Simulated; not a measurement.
Runs of the program on CsSnI3. The structure is cubic, space group Pm-3m (No. 221). Conventional cell: a = 6.206 Å, b = 6.206 Å, c = 6.206 Å, α = 90.00°, β = 90.00°, γ = 90.00°. Around Cs (site symmetry m-3m) lie 12 I at 4.39 Å. I (site symmetry 4/mmm) has 2 Sn at 3.10 Å as nearest neighbours. Sn (site symmetry m-3m) is surrounded by 6 I at 3.10 Å.

```tsv
task	level	potentials or basis	k mesh	cutoff (eV)	smearing	basis error allowed	gap on the mesh (eV)	pressure (GPa)	V0 of scaled cells (Å³/atom)	B0 (GPa)
equation of state	PBE	all-electron LAPW, scalar-relativistic	5 × 5 × 5	-	fermi-dirac 0.05 eV	0.001 eV/atom	-	-	49.34	(c)
band structure	r2SCAN	all-electron LAPW, scalar-relativistic	5 × 5 × 5	174	fermi-dirac 0.05 eV	0.002 eV/atom	-	0.0	-	-
phonons	PBEsol	all-electron LAPW, scalar-relativistic	5 × 5 × 5	190	fermi-dirac 0.05 eV	0.002 eV/atom	1.73	-	-	-
band structure	PBEsol	all-electron LAPW, scalar-relativistic	5 × 5 × 5	174	fermi-dirac 0.05 eV	0.002 eV/atom	-	-0.7	-	-
single point	PBE	all-electron LAPW, scalar-relativistic	5 × 5 × 5	190	fermi-dirac 0.05 eV	0.001 eV/atom	1.75	0.5	-	-
band structure	LDA	all-electron LAPW, scalar-relativistic	5 × 5 × 5	174	fermi-dirac 0.05 eV	0.002 eV/atom	-	-1.6	-	-
single point	PBEsol	all-electron LAPW, scalar-relativistic	3 × 3 × 3	174	fermi-dirac 0.03 eV	0.002 eV/atom	3.07	(b)	-	-
band structure	PBE	all-electron LAPW, scalar-relativistic	5 × 5 × 5	174	fermi-dirac 0.05 eV	0.002 eV/atom	-	0.5	-	-
single point	PBEsol	all-electron LAPW, scalar-relativistic	5 × 5 × 5	190	fermi-dirac 0.05 eV	0.001 eV/atom	1.73	-0.7	-	-
equation of state	PBEsol	all-electron LAPW, scalar-relativistic	5 × 5 × 5	-	fermi-dirac 0.05 eV	0.001 eV/atom	-	-	(a)	18
dielectric tensor	PBEsol	all-electron PAW datasets made for the crystal	5 × 5 × 5	270	fixed	-	1.73	-	-	-
```

Alike in all rows: no spin polarisation; cell as given.

Q: Fill in the values left out.

A: (a) 45.83; (b) -0.9; (c) 15.

Caveats: the cell was measured hot, at 500 K; spin-orbit coupling is left out, which moves the levels of the heavy elements (some runs); an odd mesh through Γ misses points on the zone boundary, where band edges often lie (some runs); some modes are imaginary (some runs).

A k mesh can miss the band edges, and the runs leave out spin-orbit coupling on Cs, I, Sn.

Not every run made on this cell is shown here.

Timing: 11 timed runs behind this needed 7.6 s to 4.2 min of wall time each (median 16 s), on 4 threads of various AMD EPYC, Arm Neoverse and Intel Xeon processors. Among them: PBE single point (5 atoms), 7.6 s; LDA band structure (5 atoms), 8.3 s; PBE band structure (5 atoms), 8.4 s; PBEsol single point (2 runs, 5 atoms), 16 to 20 s each; PBEsol equation of state (5 atoms), 20 s; PBEsol phonon run, 3.8 min. Launch command of the longest: `dft run input.yaml --threads 4 --pin off --max-ram 12288MiB --backend cpu --events-out ev --progress --plain --runs-dir out`. The times give a sense of scale, and aren't a controlled comparison. The hosts were shared, and the program was a development build.
